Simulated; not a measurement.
**Li$_{3}$P: ab initio molecular dynamics**

The calculation used DFT PBE, scalar-relativistic, plane waves, PAW. The runs took a 420 eV cutoff, a shifted (0.5, 0.5, 0.5 steps) 4×2×2 mesh and Fermi–Dirac smearing (0.039 eV). The mesh is coarse. No spin polarisation.

16 atoms, starting at 1.01 times the perfect crystal's volume (space group P6_3/mmc, the cell as given, not relaxed at this level); constant energy, velocities drawn at 450 K, fixed cell; 75 steps of 3 fs. The run is short and not equilibrated. The time step is on the long side.

First frame:

```yaml
crystal:
  lattice:
    - [-2.13908, -3.70500, 0.00000]
    - [-6.41725, 3.70500, 0.00000]
    - [0.00000, 0.00000, -7.60418]
  atoms:
    - { symbol: Li, position: [0.50000, 0.50000, 0.75000] }
    - { symbol: Li, position: [0.00000, 0.00000, 0.75000] }
    - { symbol: Li, position: [0.50000, 0.50000, 0.25000] }
    - { symbol: Li, position: [0.00000, 0.00000, 0.25000] }
    - { symbol: Li, position: [0.00000, 0.66667, 0.41700] }
    - { symbol: Li, position: [0.50000, 0.16667, 0.41700] }
    - { symbol: Li, position: [0.00000, 0.33333, 0.91700] }
    - { symbol: Li, position: [0.50000, 0.83333, 0.91700] }
    - { symbol: Li, position: [0.00000, 0.66667, 0.08300] }
    - { symbol: Li, position: [0.50000, 0.16667, 0.08300] }
    - { symbol: Li, position: [0.00000, 0.33333, 0.58300] }
    - { symbol: Li, position: [0.50000, 0.83333, 0.58300] }
    - { symbol: P, position: [0.00000, 0.66667, 0.75000] }
    - { symbol: P, position: [0.50000, 0.16667, 0.75000] }
    - { symbol: P, position: [0.00000, 0.33333, 0.25000] }
    - { symbol: P, position: [0.50000, 0.83333, 0.25000] }
```

```
Mean temperature over the second half                                                                                                          : 230 K
Mean pressure over the second half (kinetic part included)                                                                                     : -0.5 GPa
Mean potential energy above the perfect crystal (as given, at volume ratio 1; its own run had another smearing, without effect beside its gap) : 28 meV/atom
Drift of the conserved energy over the run                                                                                                     : 0.19 meV/atom
Mean-square drift of Li from first to last step (mean shift of all atoms removed)                                                              : 0.04 Å²
Mean-square drift of P from first to last step (mean shift of all atoms removed)                                                               : 0.02 Å²
```

Along the run (potential energy from its first value; pressure with the kinetic part):

| t (fs) | T (K) | ΔE_pot (meV/atom) | P (GPa) |
| --- | --- | --- | --- |
| 0.0 | 450 | 0.0 | -0.8 |
| 9.0 | 348 | 12.5 | -0.8 |
| 18.0 | 177 | 33.4 | -0.6 |
| 27.0 | 140 | 37.9 | -0.5 |
| 36.0 | 191 | 31.5 | -0.6 |
| 45.0 | 208 | 29.6 | -0.5 |
| 54.0 | 191 | 31.6 | -0.4 |
| 63.0 | 200 | 30.6 | -0.3 |
| 72.0 | 233 | 26.5 | -0.2 |
| 81.0 | 227 | 27.2 | -0.3 |
| 90.0 | 179 | 33.1 | -0.3 |
| 99.0 | 184 | 32.4 | -0.5 |
| 108.0 | 235 | 26.3 | -0.5 |
| 117.0 | 239 | 25.7 | -0.5 |
| 126.0 | 211 | 29.2 | -0.3 |
| 135.0 | 236 | 26.2 | -0.3 |
| 144.0 | 295 | 18.9 | -0.5 |
| 153.0 | 295 | 19.0 | -0.5 |
| 162.0 | 238 | 25.9 | -0.5 |
| 171.0 | 207 | 29.6 | -0.5 |
| 180.0 | 226 | 27.3 | -0.6 |
| 189.0 | 236 | 26.1 | -0.7 |
| 198.0 | 216 | 28.5 | -0.5 |
| 207.0 | 190 | 31.7 | -0.4 |
| 216.0 | 184 | 32.4 | -0.3 |
| 225.0 | 209 | 29.4 | -0.4 |

Wall time of the runs with 16 atoms in the input: PBE single point, 2.1 s; PBE dynamics run, 1.7 min. They ran on 4 threads (processor not recorded). Launch command: `dft run input.yaml --threads 4 --pin off --max-ram 5120MiB --backend cpu --events-out ev --progress --plain --runs-dir out`. This isn't a like-for-like benchmark. The program was a development build.
